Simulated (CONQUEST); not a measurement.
**TiPt under changes of volume**

One of the cells (16.261 Å³/atom); the others are scaled copies at fixed shape and fractional positions:

```
Pt Ti
1.0
     3.19200    0.00000    0.00000
     0.00000    3.19200    0.00000
     0.00000    0.00000    3.19200
Pt Ti
1 1
Cartesian
  0.0000 0.0000 0.0000
  1.5960 1.5960 1.5960
```

| Property | Result |
| --- | --- |
| Program | CONQUEST 1.3 |
| Functional | PBE |
| Potentials or basis | PseudoDojo NC PBE, DZP, grid of 36 × 36 × 36 points |
| k mesh | 8 × 8 × 8 |
| Occupations | fermi-dirac, width 0.05 eV |
| Spin | no spin polarisation |

| volume (Å³/atom) | energy over the lowest point (meV/atom) | pressure (GPa) |
| --- | --- | --- |
| 15.286 | 31.16 | 11.7 |
| 15.611 | 11.90 | 7.3 |
| 15.936 | 1.89 | 2.8 |
| 16.261 | 0.00 | -0.8 |
| 16.587 | 5.39 | -4.3 |
| 16.912 | ? | ? |
| 17.237 | 34.68 | -9.9 |

Question: What does the run at 16.912 Å³/atom give?

Answer: Energy over the lowest point 17.19 meV/atom; pressure -7.2 GPa.

Worked out: A Birch-Murnaghan fit of order 3 (a polynomial in V^(-2/3)) to the other rows has its minimum at 16.18 Å³/atom with B0 = V·E''(V) = 183 GPa and B' = 5.0. It gives 17.19 meV/atom at 16.912 Å³/atom, against the run's 17.19, and -dE/dV = -7.3 GPa, against -7.2.

Energies are extrapolated to zero smearing.

Caveats: the basis of atomic orbitals isn't converged, which shifts pressures, moduli and gaps.

Run times: 7 timed runs behind this (PBE equation of state) took 77 to 83 s of wall time each (median 81 s), on one thread of Intel Xeon 6975P-C (Granite Rapids). Launch command: `OMP_NUM_THREADS=1 Conquest`. The hosts were shared with other jobs.
